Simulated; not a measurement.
Below is a relaxed structure of Co2Ge. The cell was found from a structure generator's guess, not taken from experiment.

The calculation used DFT PBE, scalar-relativistic, plane waves, PAW. Cutoff 420 eV, Γ-centred mesh, Gaussian smearing, collinear spin.

```cif
data_structure
_symmetry_space_group_name_H-M 'P 1'
_symmetry_Int_Tables_number 1
_cell_length_a 4.7938
_cell_length_b 4.7938
_cell_length_c 2.5069
_cell_angle_alpha 90.000
_cell_angle_beta 90.000
_cell_angle_gamma 122.816
_cell_volume 48.42
loop_
_atom_site_label
_atom_site_type_symbol
_atom_site_fract_x
_atom_site_fract_y
_atom_site_fract_z
_atom_site_occupancy
Co1 Co 0.00000 0.50000 0.50000 1
Co2 Co 0.50000 0.00000 0.50000 1
Ge1 Ge 0.00000 0.00000 0.50000 1
```

Formation energies are uncorrected and refer to the elements' standard structures at the same level.

(1) Find its symmetry and describe it.

(2) How far does it lie from the elements in energy?

(3) Is it a metal?

(4) Which magnetic moments does it keep?

Answers

(1) Cmmm (No. 65). Conventional cell: a = 4.588 Å, b = 8.418 Å, c = 2.507 Å. Co is surrounded by 2 Co at 2.29 Å, 2 Ge at 2.40 Å and 2 Co at 2.51 Å; Ge is surrounded by 4 Co at 2.40 Å and 2 Ge at 2.51 Å.

(2) +0.69 eV/atom. A positive value: parting into the elements would lower its energy.

(3) Yes, bands cross the Fermi level on the 12×12×18 mesh.

(4) 0.92 μB per atom net, the space between the atoms included; by site: Co 1.4 (×2) μB.

The last run used collinear spin, a 12×12×18 mesh (in the run's order of axes) for its 3-atom cell and Gaussian smearing of 0.10 eV. The magnetic state reached may not be the lowest. Symmetry constrained the relaxation, so the result can be a saddle point. Another cell of Co2Ge relaxed alike, in P6_3/mmc (a Materials Project cell), lies 0.76 eV/atom lower, so this cell isn't the stable form at this level.

Wall-clock times, where recorded: PBE single point (3 atoms), 17 s; PBE cell relaxation (3 runs, 3 to 6 atoms), 5 to 13 min each. They ran on one thread of AMD EPYC 7R43 (Zen 3). Launch command: `dft run input.yaml --threads 1 --pin off --max-ram 2560MiB --backend cpu --events-out ev --progress --plain --runs-dir out`. The times give a sense of scale, and aren't a controlled comparison. The hosts were shared, and the program was a development build.
